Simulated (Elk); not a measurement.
## Doping NbPd$_{2}$ through the nuclear charge of Nb

Fractional nuclear charges stand for the mean of neighbouring elements (the virtual-crystal approximation); no such atom exists.

The cell is held:

```
cell (Å)
  -1.4176 1.9723 4.2205
  1.4176 -1.9723 4.2205
  1.4176 1.9723 -4.2205
atom  nuclear charge  fractional position
  1  41.00  0.0000 0.0000 0.0000
  2  46.00  0.6666 0.6666 0.0000
  3  46.00  0.3334 0.3334 0.0000
```

The cell is Materials Project entry mp-1018151, used as a structure alone.

Computed with Elk 11.2.3 (with local patches); functional PBE, scalar-relativistic. Settings: a Γ-centred 13×13×13 k mesh, Fermi–Dirac smearing of 0.054 eV, R·Kmax = 7.5, lmax = 8, sphere radii Nb 2.51, Pd 2.51 bohr, no spin polarisation. Methods: all-electron APW+lo with Dirac cores.

Elk's basis wasn't converged run by run.

Atom 1 changes charge, and the electrons follow. A fractional atom takes the basis of the next heavier element. The Pd 3d5/2 level counts as depth below the Fermi level (valence top where gapped). N(EF) comes from the interpolated density of states, gaps from the mesh and a band path.

| charges | gap (eV) | N(EF), interpolated DOS (states/eV/atom) | sphere electrons − Z, atom 1 | interstitial electrons | Pd 3d5/2 (eV) |
| --- | --- | --- | --- | --- | --- |
| 41.00 (Nb) | 0.00 | 0.66 | -2.080 | 4.078 | 322.81 |
| 41.30 (Nb–Mo) | 0.00 | 0.68 | -2.052 | 4.086 | 322.84 |
| 41.49 (Nb–Mo) | 0.00 | 0.69 | -2.030 | 4.086 | 322.86 |
| host + 0.49 e on a uniform background | 0.00 | 0.61 | -1.948 | ? | 322.94 |

Problem. What belongs in the row "host + 0.49 e on a uniform background", column "interstitial electrons"?

Solution. 4.232.

Problem. One more run of the series gave gap (eV) = 0.00, N(EF), interpolated DOS (states/eV/atom) = 0.67, sphere electrons − Z, atom 1 = -2.072, interstitial electrons = 4.082, Pd 3d5/2 (eV) = 322.82. Which charges did it have?

Solution. 41.10 (Nb–Mo). This is the case that was computed; others weren't tested.

Problem. Test the rigid-band picture on the row 41.30 (Nb–Mo).

Solution. It adds 0.30 electrons a cell. With a mean N(EF) of 2.01 states/eV a cell, rigid bands would move the Fermi level by +0.15 eV. The Pd 3d5/2 level deepens by +0.03 eV. The two needn't agree, since the added charge also shifts the potential at the watched atom.

Time and hardware: 5 timed runs behind this (inputs of 3 atoms) took 3 to 3.3 min of wall time each (median 3.1 min), on one thread of Arm Neoverse V1. Launch command: `OMP_NUM_THREADS=1 elk`. The machines were shared with other jobs.
